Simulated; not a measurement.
CuSiO3:

```xyz
10
Lattice="8.9581 0.0000 0.0000 0.0000 2.8603 0.0000 0.0000 0.0000 4.9182" Properties=species:S:1:pos:R:3 pbc="T T T"
Cu    0.0000    0.0000    2.4591
Cu    4.4791    0.0000    2.4591
Si    2.2395    1.4301    0.6007
Si    6.7186    1.4301    4.3175
O     6.7186    0.0000    0.2694
O     2.2395    0.0000    4.6489
O     0.8712    1.4301    1.4968
O     8.0869    1.4301    3.4214
O     3.6079    1.4301    1.4968
O     5.3503    1.4301    3.4214
```

The cell is a database's computed one.

* Program: an electronic-structure code
* Task: relaxation of cell and atoms
* Functional: PBEsol
* Dispersion: D4
* Potentials or basis: built-in PAW
* Cutoff: 420 eV (not typed: the program's choice for these potentials)
* k mesh: 3 × 9 × 6
* Occupations: fermi-dirac, width 0.05 eV
* Spin: no spin polarisation

At the start: volume 12.60 Å³/atom.

Question: Where does the relaxation end?

Answer: It ends after 13 steps and the volume is 11.31 Å³/atom (-10.3 %); space group Pmma (No. 51, to 0.05 Å).

Step by step:
```csv
step,energy change (eV),largest force (eV/Å),volume (Å³)
1,0.0000,0.5981,126.02
2,-0.1501,0.3348,117.92
3,-0.1880,0.0811,113.12
4,-0.1881,0.0208,113.49
5,-0.1843,0.0353,115.00
6,-0.1859,0.0134,114.78
7,-0.1863,0.0025,114.69
8,-0.1593,0.0035,114.69
9,-0.1680,0.0107,113.19
10,-0.1678,0.0024,113.25
11,-0.1619,0.0022,113.25
12,-0.1627,0.0006,113.07
13,-0.1619,0.0006,113.07
```

Final structure:
```cif
data_structure
_symmetry_space_group_name_H-M 'P 1'
_symmetry_Int_Tables_number 1
_cell_length_a 8.5828
_cell_length_b 2.8544
_cell_length_c 4.6152
_cell_angle_alpha 90.000
_cell_angle_beta 90.000
_cell_angle_gamma 90.000
_cell_volume 113.07
loop_
_atom_site_label
_atom_site_type_symbol
_atom_site_fract_x
_atom_site_fract_y
_atom_site_fract_z
_atom_site_occupancy
Cu1 Cu 0.00000 0.00000 0.50000 1
Cu2 Cu 0.50000 0.00000 0.50000 1
Si1 Si 0.25000 0.50000 0.09183 1
Si2 Si 0.75000 0.50000 0.90817 1
O1 O 0.75000 0.00000 0.09513 1
O2 O 0.25000 0.00000 0.90487 1
O3 O 0.09226 0.50000 0.28955 1
O4 O 0.90774 0.50000 0.71045 1
O5 O 0.40774 0.50000 0.28955 1
O6 O 0.59226 0.50000 0.71045 1
```

Caveat: the plane-wave basis is chosen anew once the cell has moved, so the energies of steps on either side of that aren't comparable; the pressure holds a Pulay correction of +0.7 GPa for the finite cutoff; the run has no spin polarisation; pairwise dispersion overbinds metals, which lowers pressure and volume; the PAW data sets come from PBE, with cores solved anew for the run's functional, which leaves a small shift of forces and pressure.

The PBEsol+D4 cell relaxation behind this (10 atoms in its input) needed 25 s of wall time on 4 threads of AMD EPYC 9R45 (Zen 5), with a peak memory of 0.67 GiB. Command: `dft run input.yaml --threads 4 --pin off --max-ram 11264MiB --backend cpu --events-out ev --progress --plain --runs-dir out`. The host was shared, so the time is rough. The program was a development build.
